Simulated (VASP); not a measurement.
TlCl, 2 atoms in the cell. The structure is cubic, space group Pm-3m (No. 221). The conventional cell has a = 3.834 Å, b = 3.834 Å, c = 3.834 Å, α = 90.00°, β = 90.00°, γ = 90.00°. Tl (site symmetry m-3m) is surrounded by 8 Cl at 3.32 Å. Cl (site symmetry m-3m) has 8 Tl at 3.32 Å as nearest neighbours. 

- Program: VASP 6.6.1
- Task: single point
- Functional: LDA
- Potentials or basis: VASP PAW LDA potentials, release 64 (Tl_d_GW, Cl_GW)
- Cutoff: 550 eV
- k mesh: 7 × 7 × 7
- Occupations: gaussian, width 0.1 eV
- Spin: no spin polarisation
- Further INCAR settings: ALGO = Normal; EDIFF = 1.00e-06; NBANDS = 18

Potentials or basis: VASP PAW LDA potentials, release 64 (Tl_d_GW, Cl_GW).

Command:

```sh
$ python run.py
```

Hardware: 1 thread of Intel(R) Xeon(R) 6975P-C (Granite Rapids), on a shared host.

Q: How long does it take, and how much memory?

A: Run time: 12 s on 1 thread of Intel(R) Xeon(R) 6975P-C (Granite Rapids), on a shared host, peak memory 0.17 GiB. Counts: scf iterations 12, k points 20.
